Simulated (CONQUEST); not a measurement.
**SiS2 under changes of volume**

One of the cells (22.339 Å³/atom); the others are scaled copies at fixed shape and fractional positions:

```
CELL_PARAMETERS angstrom
5.55923 0.00000 0.00000
0.00000 5.55923 0.00000
0.00000 0.00000 8.67396
ATOMIC_POSITIONS crystal
S 0.25000 0.28299 0.37500
S 0.75000 0.78299 0.87500
S 0.28299 0.75000 0.62500
S 0.78299 0.25000 0.12500
S 0.21701 0.75000 0.12500
S 0.71701 0.25000 0.62500
S 0.25000 0.21701 0.87500
S 0.75000 0.71701 0.37500
Si 0.00000 0.00000 0.00000
Si 0.50000 0.50000 0.50000
Si 0.00000 0.50000 0.25000
Si 0.50000 0.00000 0.75000
```

The cell comes from a database or a generator and needn't be the stable form of this composition.

- Program: CONQUEST 1.3
- Functional: PBE
- Potentials or basis: PseudoDojo NC PBE, DZP, grid of 60 × 60 × 96 points
- k mesh: 5 × 5 × 3
- Occupations: fermi-dirac, width 0.05 eV
- Spin: no spin polarisation

| volume (Å³/atom) | energy over the lowest point (meV/atom) | pressure (GPa) | gap on the mesh (eV) | largest force (eV/Å) |
| --- | --- | --- | --- | --- |
| 20.999 | 54.88 | 8.9 | 3.06 | 1.314 |
| 21.446 | 33.17 | 6.7 | 3.10 | 1.034 |
| 21.892 | 17.35 | 4.6 | 3.13 | 0.770 |
| 22.339 | 6.96 | 2.8 | 3.16 | 0.530 |
| 22.786 | 1.34 | 1.2 | 3.19 | 0.306 |
| 23.233 | 0.00 | -0.3 | 3.18 | 0.095 |
| 23.679 | ? | ? | ? | ? |

Q: What does the run at 23.679 Å³/atom give?

A: Energy over the lowest point 2.65 meV/atom; pressure -1.6 GPa; gap on the mesh 3.14 eV; largest force 0.097 eV/Å.

Worked out: A Birch-Murnaghan fit of order 3 (a polynomial in V^(-2/3)) to the other rows has its minimum at 23.15 Å³/atom with B0 = V·E''(V) = 73 GPa and B' = 4.6 at fixed shape and positions, which overstates the stiffness. It gives 2.55 meV/atom at 23.679 Å³/atom, against the run's 2.65, and -dE/dV = -1.6 GPa, against -1.6. A parabola through the other rows of the gap, of slope -0.138 eV per unit of ln V there, extrapolates to 3.19 eV, against the run's 3.14.

Energies are extrapolated to zero smearing.

Caveats: an odd mesh through Γ misses points on the zone boundary, where band edges often lie; the basis of atomic orbitals isn't converged, which shifts pressures, moduli and gaps; forces of over 1 eV/Å show positions far from the minimum, so gaps and moduli don't describe the material at rest (some runs).

Timing: 7 timed runs behind this (PBE equation of state) took 58 to 68 s of wall time each (median 62 s), on one thread of Intel Xeon Platinum 8488C (Sapphire Rapids). Launch command: `OMP_NUM_THREADS=1 Conquest`. The hosts were shared, so the times are rough.
